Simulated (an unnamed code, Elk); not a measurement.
**YbPb: levels along high-symmetry lines**

```
Yb Pb
1.0
     3.59564    0.00000    0.00000
     0.00000    3.59564    0.00000
     0.00000    0.00000    4.44300
Yb Pb
1 1
Direct
  0.50000 0.50000 0.50000
  0.00000 0.00000 0.00000
```

Atom numbers follow the list: Yb1, Pb2.

The cell is COD entry 1537924, as deposited and not checked against the literature; nothing was relaxed.

Where the f shell is localised, expect the real compound to differ from this run without U.

Spin–orbit coupling is left out, though it moves levels of the heavy atoms by tenths of an eV or more.

These are results of DFT, PBE, all-electron APW+lo, Dirac cores, scalar-relativistic bands (Elk 11.2.3 with local patches), not measurements.

Sampling and basis: a Γ-centred 8×8×7 k mesh, Fermi–Dirac smearing of 0.0816 eV, R·Kmax = 8 on the mean sphere radius, lmax = 10, no spin polarisation; the unnamed code's LAPW agrees with Elk's plain run of this crystal in finding no gap (where the two part, Elk's levels and gaps are left out).

Points in fractions of the reciprocal vectors of this cell: Γ (0, 0, 0), X (0, 0.5, 0), M (0.5, 0.5, 0), Z (0, 0, 0.5), R (0, 0.5, 0.5), A (0.5, 0.5, 0.5). The path joins them by straight lines in the order Γ–X–M–Γ–Z–R–A–Z–X; legs that retrace an earlier one aren't tabulated. Energies are in eV from the Fermi level.

(1) Metal or insulator at this level of theory?

(2) Tabulate bands 17 to 22, counted from the lowest band of the run, along the path.

Results:

(1) No gap opens: metallic or semimetallic.

(2) 
```json
{"k (1/Å)": "0.00", "point": "Γ", "band 17": "-0.48", "band 18": "-0.40", "band 19": "0.09", "band 20": "0.80", "band 21": "3.14", "band 22": "3.14"}
{"k (1/Å)": "0.22", "point": "", "band 17": "-0.49", "band 18": "-0.14", "band 19": "0.02", "band 20": "0.23", "band 21": "1.87", "band 22": "3.01"}
{"k (1/Å)": "0.44", "point": "", "band 17": "-0.48", "band 18": "-0.47", "band 19": "-0.18", "band 20": "0.39", "band 21": "2.34", "band 22": "2.65"}
{"k (1/Å)": "0.66", "point": "", "band 17": "-0.47", "band 18": "-0.44", "band 19": "-0.37", "band 20": "0.88", "band 21": "2.29", "band 22": "3.49"}
{"k (1/Å)": "0.87", "point": "X", "band 17": "-0.47", "band 18": "-0.44", "band 19": "-0.43", "band 20": "1.09", "band 21": "2.14", "band 22": "4.21"}
{"k (1/Å)": "1.05", "point": "", "band 17": "-0.44", "band 18": "-0.44", "band 19": "-0.43", "band 20": "1.29", "band 21": "1.66", "band 22": "4.10"}
{"k (1/Å)": "1.22", "point": "", "band 17": "-0.45", "band 18": "-0.44", "band 19": "-0.12", "band 20": "0.64", "band 21": "1.76", "band 22": "3.51"}
{"k (1/Å)": "1.40", "point": "", "band 17": "-0.45", "band 18": "-0.44", "band 19": "-0.21", "band 20": "0.52", "band 21": "1.84", "band 22": "2.84"}
{"k (1/Å)": "1.57", "point": "", "band 17": "-0.44", "band 18": "-0.43", "band 19": "-0.37", "band 20": "1.05", "band 21": "1.39", "band 22": "2.42"}
{"k (1/Å)": "1.75", "point": "M", "band 17": "-0.44", "band 18": "-0.39", "band 19": "-0.39", "band 20": "0.48", "band 21": "2.27", "band 22": "2.27"}
{"k (1/Å)": "1.95", "point": "", "band 17": "-0.44", "band 18": "-0.44", "band 19": "-0.39", "band 20": "1.24", "band 21": "1.27", "band 22": "2.39"}
{"k (1/Å)": "2.16", "point": "", "band 17": "-0.46", "band 18": "-0.46", "band 19": "-0.39", "band 20": "0.45", "band 21": "2.26", "band 22": "2.55"}
{"k (1/Å)": "2.37", "point": "", "band 17": "-0.48", "band 18": "-0.43", "band 19": "-0.34", "band 20": "0.04", "band 21": "1.45", "band 22": "3.22"}
{"k (1/Å)": "2.57", "point": "", "band 17": "-0.49", "band 18": "-0.08", "band 19": "-0.04", "band 20": "0.03", "band 21": "0.51", "band 22": "3.60"}
{"k (1/Å)": "2.78", "point": "", "band 17": "-0.49", "band 18": "-0.15", "band 19": "0.03", "band 20": "0.57", "band 21": "1.41", "band 22": "3.26"}
{"k (1/Å)": "2.98", "point": "Γ", "band 17": "-0.48", "band 18": "-0.40", "band 19": "0.09", "band 20": "0.80", "band 21": "3.14", "band 22": "3.14"}
{"k (1/Å)": "3.16", "point": "", "band 17": "-0.49", "band 18": "-0.48", "band 19": "0.81", "band 20": "1.20", "band 21": "2.76", "band 22": "2.76"}
{"k (1/Å)": "3.34", "point": "", "band 17": "-0.48", "band 18": "-0.48", "band 19": "0.86", "band 20": "2.20", "band 21": "2.20", "band 22": "2.24"}
{"k (1/Å)": "3.51", "point": "", "band 17": "-0.46", "band 18": "-0.46", "band 19": "0.91", "band 20": "1.81", "band 21": "1.81", "band 22": "3.07"}
{"k (1/Å)": "3.69", "point": "Z", "band 17": "-0.45", "band 18": "-0.45", "band 19": "0.93", "band 20": "1.68", "band 21": "1.68", "band 22": "3.48"}
{"k (1/Å)": "3.91", "point": "", "band 17": "-0.46", "band 18": "-0.45", "band 19": "0.82", "band 20": "1.04", "band 21": "1.89", "band 22": "3.61"}
{"k (1/Å)": "4.13", "point": "", "band 17": "-0.48", "band 18": "-0.44", "band 19": "-0.34", "band 20": "1.06", "band 21": "2.50", "band 22": "3.94"}
{"k (1/Å)": "4.35", "point": "", "band 17": "-0.46", "band 18": "-0.43", "band 19": "-0.43", "band 20": "0.32", "band 21": "3.44", "band 22": "3.85"}
{"k (1/Å)": "4.56", "point": "R", "band 17": "-0.50", "band 18": "-0.46", "band 19": "-0.43", "band 20": "-0.43", "band 21": "3.63", "band 22": "4.26"}
{"k (1/Å)": "4.74", "point": "", "band 17": "-0.49", "band 18": "-0.46", "band 19": "-0.43", "band 20": "-0.26", "band 21": "2.95", "band 22": "3.58"}
{"k (1/Å)": "4.91", "point": "", "band 17": "-0.49", "band 18": "-0.46", "band 19": "-0.43", "band 20": "0.41", "band 21": "1.11", "band 22": "3.52"}
{"k (1/Å)": "5.09", "point": "", "band 17": "-0.48", "band 18": "-0.47", "band 19": "-0.44", "band 20": "-0.24", "band 21": "1.48", "band 22": "3.52"}
{"k (1/Å)": "5.26", "point": "", "band 17": "-0.47", "band 18": "-0.47", "band 19": "-0.45", "band 20": "-0.43", "band 21": "2.75", "band 22": "3.42"}
{"k (1/Å)": "5.44", "point": "A", "band 17": "-0.47", "band 18": "-0.47", "band 19": "-0.45", "band 20": "-0.45", "band 21": "3.42", "band 22": "3.72"}
{"k (1/Å)": "5.64", "point": "", "band 17": "-0.47", "band 18": "-0.47", "band 19": "-0.45", "band 20": "-0.43", "band 21": "2.70", "band 22": "3.39"}
{"k (1/Å)": "5.85", "point": "", "band 17": "-0.48", "band 18": "-0.47", "band 19": "-0.43", "band 20": "-0.29", "band 21": "1.97", "band 22": "2.70"}
{"k (1/Å)": "6.06", "point": "", "band 17": "-0.48", "band 18": "-0.47", "band 19": "-0.35", "band 20": "0.34", "band 21": "1.99", "band 22": "2.41"}
{"k (1/Å)": "6.26", "point": "", "band 17": "-0.47", "band 18": "-0.47", "band 19": "0.22", "band 20": "1.05", "band 21": "1.42", "band 22": "3.70"}
{"k (1/Å)": "6.47", "point": "", "band 17": "-0.45", "band 18": "-0.45", "band 19": "1.05", "band 20": "1.19", "band 21": "1.51", "band 22": "3.60"}
{"k (1/Å)": "6.67", "point": "Z", "band 17": "-0.45", "band 18": "-0.45", "band 19": "0.93", "band 20": "1.68", "band 21": "1.68", "band 22": "3.48"}
{"k (1/Å)": "6.90", "point": "", "band 17": "-0.46", "band 18": "-0.45", "band 19": "0.85", "band 20": "1.28", "band 21": "1.89", "band 22": "3.36"}
{"k (1/Å)": "7.12", "point": "", "band 17": "-0.49", "band 18": "-0.46", "band 19": "-0.26", "band 20": "1.33", "band 21": "2.40", "band 22": "3.48"}
{"k (1/Å)": "7.35", "point": "", "band 17": "-0.47", "band 18": "-0.45", "band 19": "-0.45", "band 20": "1.15", "band 21": "2.62", "band 22": "3.50"}
{"k (1/Å)": "7.57", "point": "", "band 17": "-0.47", "band 18": "-0.44", "band 19": "-0.42", "band 20": "0.98", "band 21": "2.31", "band 22": "3.84"}
{"k (1/Å)": "7.80", "point": "X", "band 17": "-0.47", "band 18": "-0.44", "band 19": "-0.43", "band 20": "1.09", "band 21": "2.14", "band 22": "4.21"}
```

Wall-clock times with 2 atoms in the input: unnamed code, 61 s, on one thread (processor not recorded). The unnamed code was a development build.
